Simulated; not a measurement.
# Mn3Si (Fm-3m): a series of runs

The runs below take Mn3Si through single point, with PBE.

All numbers are computed with an electronic-structure code; they aren't measurements. Logs are shortened: lines on timing, memory, paths and dates and some standing lists are left out, and cuts for length are marked.

### Step 1. The structure

It takes space group Fm-3m (No. 225, cubic). Conventional cell: a = 5.722 Å, b = 5.722 Å, c = 5.722 Å, α = 90.00°, β = 90.00°, γ = 90.00°. Mn (site symmetry -43m) is surrounded by 4 Mn at 2.48 Å and 4 Si at 2.48 Å. Mn (site symmetry m-3m) has 8 Mn at 2.48 Å as nearest neighbours. Si (site symmetry m-3m) has 8 Mn at 2.48 Å as nearest neighbours.

### Step 2. Single point, PBE, collinear spin, ferromagnetic start

input.yaml

```yaml
crystal:
  lattice:
    - [0.0, 2.861, 2.861]
    - [2.861, 0.0, 2.861]
    - [2.861, 2.861, 0.0]
  atoms:
    - { symbol: Mn, position: [0.75, 0.75, 0.75], spin: 4.0 }
    - { symbol: Mn, position: [0.25, 0.25, 0.25], spin: 4.0 }
    - { symbol: Mn, position: [0.5, 0.5, 0.5], spin: 4.0 }
    - { symbol: Si, position: [0.0, 0.0, 0.0] }
hamiltonian:
  xc: pbe
  pseudopotentials: { kind: paw }
magnetization:
  spin_polarized: true
kpoints:
  mp_grid: { grid: [8, 8, 8] }
scf:
  occupations: { method: gaussian, width: 0.013 }
output:
  forces: true
  stress: true
  eigenvalues: true
```

Potentials or basis: built-in PAW.

Run with:

```
> dft run input.yaml --threads 2 --pin off --max-ram 5632MiB --backend cpu --events-out ev --progress --plain --runs-dir out
```

The program printed:

```text
Warning: RAYON_NUM_THREADS=2 ignored (pool sized by the plan → 2); use --threads N
Engine: dft, x86_64-unknown-linux-gnu
Pseudopotentials: kind: paw
Pseudopotential: Mn, paw, valence charge 15, recommended cutoff 420 eV (normal), Mn.paw
Pseudopotential: Si, paw, valence charge 4, recommended cutoff 420 eV (normal), Si.paw
Functional definition: PBE
  parameter kappa = 0.804
  parameter beta = 0.06672455060314922
  exchange = pbe_x(kappa = kappa, mu = beta*pi^2/3)
  correlation = pbe_c(beta = beta)
Crystal: 4 atoms, lattice volume = 46.836 Å³
Basis set: ecut = 420 eV, 941 PW (Γ), exchange–correlation on 60×60×60 points (8 copies of the dense FFT grid, shifted against one another)
Bands: 37, of which v1, the nominal top of the filled ones, is band 25 counted from 1 (24 counted from 0)
Symmetry: 48 space group operations
Space group: Fm-3m (ITA 225), of the structure as read, at distance tolerance 3.6e-5 Å
Magnetic group: BNS 225.116 (UNI 1618), of the structure as read, at distance tolerance 3.6e-5 Å
k-points: 29 of 512
Non-local potential: Mn, projectors of the file, l = 0: 3, l = 1: 2, l = 2: 3, l = 3: 1
Non-local potential: Si, projectors of the file, l = 0: 2, l = 1: 2, l = 2: 2
PAW form: soft (Blöchl's): semilocal exchange-correlation on the pseudo side does not see the compensation charge
PAW one-centre angular grid: Mn, 590 points (default); XC on 64 Gauss nodes
PAW one-centre angular grid: Si, 110 points (default); XC on 64 Gauss nodes
Initial density: superposition of atomic densities (chi_scale 0.1, normalization cell)
Starting moments: Σ|m| = 12 μB on 3 of 4 sites
Initial wavefunctions: pseudopotential atomic-orbital guess
Functional: x = pbe(κ = 0.804, μ = 0.2195149727645171), c = pbe(β = 0.06672455060314922)
SCF iter   1: F=—  HF=-12337.893483 eV  |F-HF|=—  |Δ(HF+E_count)|=         —  Δρ=3.23e-1 (↑3.23e-1 ↓2.08e-1)  dr2=6.05e0  dr2_m=2.99e1  M=2.925 μB ∫|m|=3.128 μB  β_m=0.30  ethr=3.10e-3  ⟨swp⟩=5.4  Hψ=7881  notcnv=0
Mixer restart at iter 1: flushing history
preconditioner: auto → Kerker (q_TF=auto, 2.749 Å⁻¹)  [metal: Δε(μ)=0.011 eV  Ē_g=7.797 eV  σ=0.013 eV  W_gap=0.41  n_scr=14 (ndim 8)  ℏωp=27.1 eV  f_vac=0.000  D(μ)=3.40/eV (n_scr^D=26)]
spin=Collinear: Kerker preconditioning applied to the charge; magnetization (m = ρ↑ − ρ↓) channel mixes plain (no charge-response kernel on spin).
SCF iter   2: F=—  HF=-12332.777617 eV  |F-HF|=—  |Δ(HF+E_count)|=    5.12e0  Δρ=1.90e-1 (↑1.90e-1 ↓1.66e-1)  dr2=5.59e-1  dr2_m=1.34e1  M=3.086 μB ∫|m|=3.302 μB  β_m=0.56  ethr=3.10e-3  ⟨swp⟩=3.3  Hψ=4322  notcnv=0  defer=200
SCF iter   3: F=—  HF=-12333.449669 eV  |F-HF|=—  |Δ(HF+E_count)|=   6.72e-1  Δρ=5.04e-2 (↑5.04e-2 ↓3.22e-2)  dr2=1.96e-1  dr2_m=6.99e-1  M=2.976 μB ∫|m|=3.103 μB  β_m=0.59  ethr=1.14e-3  ⟨swp⟩=3.3  Hψ=4284  notcnv=0  defer=200
SCF iter   4: F=—  HF=-12333.430077 eV  |F-HF|=—  |Δ(HF+E_count)|=   1.96e-2  Δρ=1.36e-2 (↑4.90e-3 ↓1.36e-2)  dr2=1.94e-1  dr2_m=1.08e-2  M=2.914 μB ∫|m|=3.020 μB  β_m=0.71  ethr=3.99e-4  ⟨swp⟩=3.1  Hψ=4353  notcnv=0  defer=204
SCF iter   5: F=—  HF=-12333.402107 eV  |F-HF|=—  |Δ(HF+E_count)|=   2.80e-2  Δρ=8.92e-3 (↑8.92e-3 ↓2.26e-3)  dr2=3.56e-2  dr2_m=8.27e-3  M=2.891 μB ∫|m|=2.970 μB  β_m=0.68  ethr=3.97e-4  ⟨swp⟩=3.0  Hψ=3586  notcnv=0  defer=204
[... 16 lines left out ...]
preconditioner: auto → Kerker (q_TF=auto, 2.749 Å⁻¹)  [metal: Δε(μ)=0.014 eV  Ē_g=7.621 eV  σ=0.013 eV  W_gap=0.49  n_scr=14 (ndim 8)  ℏωp=27.1 eV  f_vac=0.000  D(μ)=2.11/eV (n_scr^D=14)]
spin=Collinear: Kerker preconditioning applied to the charge; magnetization (m = ρ↑ − ρ↓) channel mixes plain (no charge-response kernel on spin).
SCF iter   2: F=—  HF=-12333.589659 eV  |F-HF|=—  |Δ(HF+E_count)|=   1.91e-1  Δρ=1.49e-2 (↑1.49e-2 ↓1.35e-2)  dr2=3.82e-1  dr2_m=5.03e-3  M=1.012 μB ∫|m|=4.476 μB  ethr=2.55e-6  ⟨swp⟩=1.6  Hψ=10003  notcnv=0
SCF iter   3: F=—  HF=-12333.566333 eV  |F-HF|=—  |Δ(HF+E_count)|=   2.33e-2  Δρ=2.43e-3 (↑1.06e-3 ↓2.43e-3)  dr2=6.94e-3  dr2_m=2.52e-4  M=1.012 μB ∫|m|=4.572 μB  ethr=2.04e-6  ⟨swp⟩=1.0  Hψ=6910  notcnv=0
SCF iter   4: F=—  HF=-12333.565970 eV  |F-HF|=—  |Δ(HF+E_count)|=   3.62e-4  Δρ=1.10e-4 (↑1.08e-4 ↓1.10e-4)  dr2=2.55e-5  dr2_m=7.33e-8  M=1.012 μB ∫|m|=4.597 μB  ethr=2.04e-6  ⟨swp⟩=1.0  Hψ=4950  notcnv=0
this SCF's setup event announced max_iter 4: a cap that the engine derives, which gives way to 186 iterations because this look along open shells stands lower than the state that it set out from. From here on the SCF can send more iterations than it announced.
SCF iter   5: F=-12333.565969 eV  HF=-12333.565969 eV  |F-HF|=3.89e-8  |Δ(HF+E_count)|=   1.62e-6  Δρ=1.05e-5 (↑1.05e-5 ↓3.68e-6)  dr2=3.26e-8  dr2_m=1.19e-8  M=1.012 μB ∫|m|=4.597 μB  ethr=2.04e-10  ⟨swp⟩=2.1  Hψ=5938  notcnv=0
SCF iter   6: F=-12333.565969 eV  HF=-12333.565969 eV  |F-HF|=3.94e-8  |Δ(HF+E_count)|=  2.55e-11  Δρ=1.06e-5 (↑1.06e-5 ↓3.69e-6)  dr2=3.29e-8  dr2_m=1.20e-8  M=1.012 μB ∫|m|=4.597 μB  ethr=6.65e-11  ⟨swp⟩=1.6  Hψ=6330  notcnv=0
SCF 2 converged in 6 iterations: F = -12333.565969 eV  dr2 = 3.29e-8
iter 1 solved again at ethr=6.71e-11 eV; its pass at ethr=3.10e-3 eV (dr2=3.29e-8 eV) is discarded
SCF iter   1: F=—  HF=-12333.565969 eV  |F-HF|=—  |Δ(HF+E_count)|=         —  Δρ=1.06e-5 (↑1.06e-5 ↓3.69e-6)  dr2=3.29e-8  dr2_m=1.20e-8  M=1.012 μB ∫|m|=4.597 μB  β_m=0.30  ethr=6.71e-11  ⟨swp⟩=2.3  Hψ=7500  notcnv=0
preconditioner: auto → none  [insulator: Δε(μ)=0.034 eV  Ē_g=7.722 eV  σ=0.013 eV  W_gap=0.89  n_scr=14 (ndim 8)  ℏωp=27.1 eV  f_vac=0.000  D(μ)=0.57/eV (n_scr^D=0)  ε∞_Penn≈13.3]
SCF iter   2: F=-12333.565968 eV  HF=-12333.565969 eV  |F-HF|=3.75e-8  |Δ(HF+E_count)|=   1.34e-8  Δρ=5.55e-6 (↑4.12e-6 ↓5.55e-6)  dr2=4.75e-8  dr2_m=4.00e-9  M=1.012 μB ∫|m|=4.597 μB  ethr=6.71e-11  ⟨swp⟩=4.3  Hψ=6290  notcnv=0
SCF 3 converged in 2 iterations: F = -12333.565968 eV  dr2 = 4.75e-8
WARN: the starting moments were not kept: 2 of 3 ended reversed and 1 kept their direction, counting a site from 0.1 of the cell's largest site moment. The largest reversed, site 1 (counted from 0, in the order of the report's site_moments_mub), started with +4.0 μB and closes at -8.4e-1 μB in its sphere. The net magnetisation is 1.0e0 μB in size, at most 0.1 of the 12 μB that the starting moments add up to as vectors. The SCF closed on another magnetic arrangement than the starting moments describe; that does not show which of the two is lower. This SCF took its magnetisation from a saved state (the deck's checkpoint.read, a session's seed or a resume), or from the single point or search that the run made first, and not from the starting moments. Where the run's atoms have moved since that state, how it is taken is a key of its own (checkpoint.density_extrapolation: follow_atoms, where typed, takes the whole of its magnetisation to them with its atoms, but for some exceptions; the density_extrapolation keyword of a session's seed is the same key). To be rid of a resumed run's state, run its deck in a fresh run directory. To be rid of the state of a single point that the run made first, give starting moments in the input or, where a deck that gives them still makes one, type scf.lower_state_search: off. To try another start, run it without that state.
SCF converged after 2 iterations
Magnetization: 1.0117 μB (25.0058 up, 23.9942 down)
Absolute magnetization: 4.5973 μB (∫|ρ↑−ρ↓|, with the PAW one-centre terms)
Spin contamination: 1.4507 ħ² per cell (⟨S²⟩ above its minimum at these occupations)
Per-site moments (μB) at R_I (Å): [(-0.8413945772082085, 1.0220507055937524), (-0.841394577208209, 1.0220507055937527), (2.6060565027149325, 1.0220507055937524), (0.0420946881230187, 1.0220507055937524)]
Free energy (F): -12333.565968 eV
Harris-Foulkes:  -12333.565969 eV  (|F-HF|=3.75e-8)
Internal energy: -12333.565920 eV  (E = F + TS)
E sigma→0 (E₀):  -12333.565944 eV
Entropy (-TS):   -0.000048 eV (-0.012 meV/atom)
Fermi energy:    17.238396 eV
--- Per-component energies (eV) ---
  E_band       = -562.405576
  E_kinetic    = 966.416115
  E_local      = -5740.041069  (includes V_loc(G=0)·N_el)
  E_nonlocal   = 743.486729
  E_hartree    = 2426.270836
  E_xc         = -401.509794
  E_vxc        = -490.530527  (∫ρ·V_xc dr)
  E_paw        = -4409.921283  (= ΣΔE_a)
  E_vpaw       = -894.280290  (= ΣTr[D̂ρ^β])
  E_aug_tail   = -0.000021  (compensation charges beyond the density's cutoff)
  E_ewald      = -5918.267432
  E_smearing   = -0.000048  (= −TS)
  E_closure    = -0.000000  (closes the sum)
  Σ components = -12333.565968   (vs F -12333.565968, Δ=0.00e0)
--- Forces (eV/Å), atoms counted from 1 ---
  atom   1  Mn    -0.00000000     0.00000000     0.00000000
  atom   2  Mn     0.00000000    -0.00000000    -0.00000000
  atom   3  Mn     0.00000000    -0.00000000    -0.00000000
  atom   4  Si    -0.00000000     0.00000000     0.00000000
  max |Σ_I F_I| component: 2.31e-18 eV/Å
--- Stress (GPa, compression-positive) ---
       -8.044592       0.000000       0.000000
       -0.000000      -8.044592      -0.000000
        0.000000       0.000000      -8.044592
  P = ⅓ Tr σ = -8.0446 GPa (-80.446 kbar)
--- Band table (eV; the first three rows and the last of 58) ---
  k-point 0 ↑: bands = ["-63.2640", "-61.2708", "-61.2467", "-32.0252", "-32.0252", "-32.0252", "-30.0908", "-30.0908", "-30.0908", "-29.9961", "-29.9961", "-29.9961", "6.1828", "13.3460", "13.3460", "13.6421", "13.6421", "13.6421", "14.6539", "14.6539", "14.6539", "17.1073", "17.1073", "18.0450", "18.0450", "18.0450", "18.5158", "18.5158", "20.6492", "21.9731", "21.9731", "21.9731", "23.1880", "23.1880", "23.1880", "26.6358", "26.6358"]
  k-point 1 ↑: bands = ["-63.2638", "-61.2701", "-61.2478", "-32.0259", "-32.0259", "-32.0253", "-30.0869", "-30.0869", "-30.0850", "-30.0028", "-29.9993", "-29.9993", "6.3899", "13.1333", "13.1333", "13.3413", "14.0271", "14.0271", "14.5806", "14.6465", "14.6465", "17.0749", "17.0749", "17.7827", "17.8582", "17.8582", "18.4878", "18.4878", "20.7578", "21.6370", "21.8943", "21.8943", "23.0534", "23.2431", "23.2431", "26.3320", "26.3320"]
  k-point 2 ↑: bands = ["-63.2631", "-61.2679", "-61.2506", "-32.0278", "-32.0278", "-32.0254", "-30.0762", "-30.0762", "-30.0711", "-30.0190", "-30.0084", "-30.0084", "6.9775", "12.5082", "12.9752", "12.9752", "14.4463", "14.5248", "14.5248", "14.7661", "14.7661", "16.9811", "16.9811", "17.4063", "17.4828", "17.4828", "18.3040", "18.3040", "19.7479", "21.4183", "21.7769", "21.7769", "23.0592", "23.0592", "24.1522", "26.5807", "26.5807"]
  k-point 28 ↓: bands = ["-62.1630", "-62.1630", "-60.3523", "-31.0156", "-30.9903", "-30.9484", "-30.9484", "-30.8820", "-30.8820", "-29.1547", "-29.1547", "-29.1415", "8.8886", "12.0964", "12.0964", "13.3323", "14.2430", "15.2173", "15.2173", "15.5433", "15.7172", "15.7172", "16.2343", "16.4460", "18.2485", "18.2485", "18.3717", "18.3717", "18.7823", "18.8722", "18.9872", "23.8064", "24.7917", "25.3212", "25.3212", "29.3048", "29.9158"]
```

Wall time 8.3 s (2 threads of AMD EPYC 9R45 (Zen 5), shared host); peak memory 0.62 GiB.

Results:

| Quantity | Value |
| --- | --- |
| Free energy | -12333.5660 eV |
| Pressure | -8.0 GPa |
| Band gap on the k mesh | none (metal or under the smearing width) |
| Net moment | 1.01 μB per cell |
| Absolute moment | 4.60 μB per cell |
| Site moments | Mn -0.84, +2.61; Si +0.04 μB |

Caveat: the starting moments weren't kept.

### Step 3. Single point, PBE, collinear spin, ferromagnetic start

Edit input.yaml of step 2 so:

```diff
@@ -18,3 +18,3 @@
 scf:
-  occupations: { method: gaussian, width: 0.013 }
+  occupations: { method: gaussian, width: 0.014 }
 output:
```

Potentials or basis: built-in PAW.

Run with:

```
> dft run input.yaml --threads 2 --pin off --max-ram 5632MiB --backend cpu --events-out ev --progress --plain --runs-dir out
```

The program printed:

```text
Warning: RAYON_NUM_THREADS=2 ignored (pool sized by the plan → 2); use --threads N
[... 9 set-up lines as earlier in the session ...]
Crystal: 4 atoms, lattice volume = 46.836 Å³
Basis set: ecut = 420 eV, 941 PW (Γ), exchange–correlation on 60×60×60 points (8 copies of the dense FFT grid, shifted against one another)
Bands: 37, of which v1, the nominal top of the filled ones, is band 25 counted from 1 (24 counted from 0)
[... 2 set-up lines as earlier in the session ...]
Magnetic group: BNS 225.116 (UNI 1618), of the structure as read, at distance tolerance 3.6e-5 Å
k-points: 29 of 512
[... 4 set-up lines as earlier in the session ...]
[... 47 lines left out ...]
SCF converged after 2 iterations
Magnetization: 1.0116 μB (25.0058 up, 23.9942 down)
Absolute magnetization: 4.5972 μB (∫|ρ↑−ρ↓|, with the PAW one-centre terms)
Spin contamination: 1.4506 ħ² per cell (⟨S²⟩ above its minimum at these occupations)
Per-site moments (μB) at R_I (Å): [(-0.8413721176219306, 1.0220507055937524), (-0.8413721176219309, 1.0220507055937527), (2.6059841743433396, 1.0220507055937524), (0.04209685813015979, 1.0220507055937524)]
Free energy (F): -12333.565973 eV
Harris-Foulkes:  -12333.565973 eV  (|F-HF|=1.53e-8)
Internal energy: -12333.565910 eV  (E = F + TS)
E sigma→0 (E₀):  -12333.565941 eV
Entropy (-TS):   -0.000062 eV (-0.016 meV/atom)
Fermi energy:    17.238083 eV
--- Per-component energies (eV) ---
  E_band       = -562.405855
  E_kinetic    = 966.416143
  E_local      = -5740.039745  (includes V_loc(G=0)·N_el)
  E_nonlocal   = 743.486010
  E_hartree    = 2426.269837
  E_xc         = -401.509856
  E_vxc        = -490.530613  (∫ρ·V_xc dr)
  E_paw        = -4409.920847  (= ΣΔE_a)
  E_vpaw       = -894.279673  (= ΣTr[D̂ρ^β])
  E_aug_tail   = -0.000021  (compensation charges beyond the density's cutoff)
  E_ewald      = -5918.267432
  E_smearing   = -0.000062  (= −TS)
  E_closure    = 0.000000  (closes the sum)
  Σ components = -12333.565973   (vs F -12333.565973, Δ=0.00e0)
--- Forces (eV/Å), atoms counted from 1 ---
  atom   1  Mn    -0.00000000     0.00000000     0.00000000
  atom   2  Mn     0.00000000    -0.00000000    -0.00000000
  atom   3  Mn     0.00000000    -0.00000000    -0.00000000
  atom   4  Si    -0.00000000     0.00000000    -0.00000000
  max |Σ_I F_I| component: 6.94e-18 eV/Å
--- Stress (GPa, compression-positive) ---
       -8.045220       0.000000       0.000000
       -0.000000      -8.045220      -0.000000
        0.000000       0.000000      -8.045220
  P = ⅓ Tr σ = -8.0452 GPa (-80.452 kbar)
--- Band table (eV; the first three rows and the last of 58) ---
  k-point 0 ↑: bands = ["-63.2641", "-61.2708", "-61.2467", "-32.0252", "-32.0252", "-32.0252", "-30.0908", "-30.0908", "-30.0908", "-29.9961", "-29.9961", "-29.9961", "6.1828", "13.3460", "13.3460", "13.6421", "13.6421", "13.6421", "14.6539", "14.6539", "14.6539", "17.1073", "17.1073", "18.0450", "18.0450", "18.0450", "18.5159", "18.5159", "20.6492", "21.9731", "21.9731", "21.9731", "23.1880", "23.1880", "23.1880", "26.6358", "26.6358"]
  k-point 1 ↑: bands = ["-63.2638", "-61.2701", "-61.2477", "-32.0260", "-32.0260", "-32.0253", "-30.0869", "-30.0869", "-30.0850", "-30.0028", "-29.9993", "-29.9993", "6.3899", "13.1333", "13.1333", "13.3413", "14.0271", "14.0271", "14.5806", "14.6465", "14.6465", "17.0749", "17.0749", "17.7827", "17.8582", "17.8582", "18.4878", "18.4878", "20.7578", "21.6370", "21.8943", "21.8943", "23.0534", "23.2431", "23.2431", "26.3320", "26.3320"]
  k-point 2 ↑: bands = ["-63.2631", "-61.2679", "-61.2506", "-32.0278", "-32.0278", "-32.0255", "-30.0762", "-30.0762", "-30.0711", "-30.0190", "-30.0084", "-30.0084", "6.9775", "12.5082", "12.9752", "12.9752", "14.4463", "14.5248", "14.5248", "14.7661", "14.7661", "16.9811", "16.9811", "17.4062", "17.4828", "17.4828", "18.3040", "18.3040", "19.7479", "21.4183", "21.7769", "21.7769", "23.0592", "23.0592", "24.1522", "26.5807", "26.5807"]
  k-point 28 ↓: bands = ["-62.1630", "-62.1630", "-60.3524", "-31.0156", "-30.9903", "-30.9484", "-30.9484", "-30.8820", "-30.8820", "-29.1548", "-29.1548", "-29.1416", "8.8886", "12.0964", "12.0964", "13.3323", "14.2430", "15.2173", "15.2173", "15.5433", "15.7172", "15.7172", "16.2343", "16.4460", "18.2485", "18.2485", "18.3716", "18.3716", "18.7822", "18.8721", "18.9872", "23.8064", "24.7917", "25.3212", "25.3212", "29.3049", "29.9158"]
```

Wall time 8.6 s (2 threads of AMD EPYC 9R45 (Zen 5), shared host); peak memory 0.62 GiB.

Results:

| Quantity | Value |
| --- | --- |
| Free energy | -12333.5660 eV |
| Pressure | -8.0 GPa |
| Band gap on the k mesh | none (metal or under the smearing width) |
| Net moment | 1.01 μB per cell |
| Absolute moment | 4.60 μB per cell |
| Site moments | Mn -0.84, +2.61; Si +0.04 μB |

Levels at points of the mesh, in eV from the Fermi level:
Spin up:
| k point | band 22 | band 23 | band 24 | band 25 | band 26 | band 27 | band 28 | band 29 |
| --- | --- | --- | --- | --- | --- | --- | --- | --- |
| (0.00, 0.00, 0.00) | -0.13 | -0.13 | 0.81 | 0.81 | 0.81 | 1.28 | 1.28 | 3.41 |
| (0.00, 0.00, -0.50) | -0.49 | -0.44 | -0.44 | -0.28 | -0.28 | 0.57 | 0.57 | 0.84 |
| (0.00, -0.50, -0.50) | -1.62 | -1.04 | -0.13 | -0.13 | 0.17 | 0.85 | 0.89 | 0.89 |
Spin down:
```tsv
k point	band 21	band 22	band 23	band 24	band 25	band 26	band 27	band 28
(0.00, 0.00, 0.00)	-1.37	0.02	0.02	0.02	0.79	0.79	1.94	1.94
(0.00, 0.00, -0.50)	-1.93	-1.20	-1.18	-1.18	0.96	0.96	1.48	1.75
(0.00, -0.50, -0.50)	-1.97	-0.84	-0.84	-0.22	0.65	0.74	0.92	1.20
```

Caveat: the starting moments weren't kept.
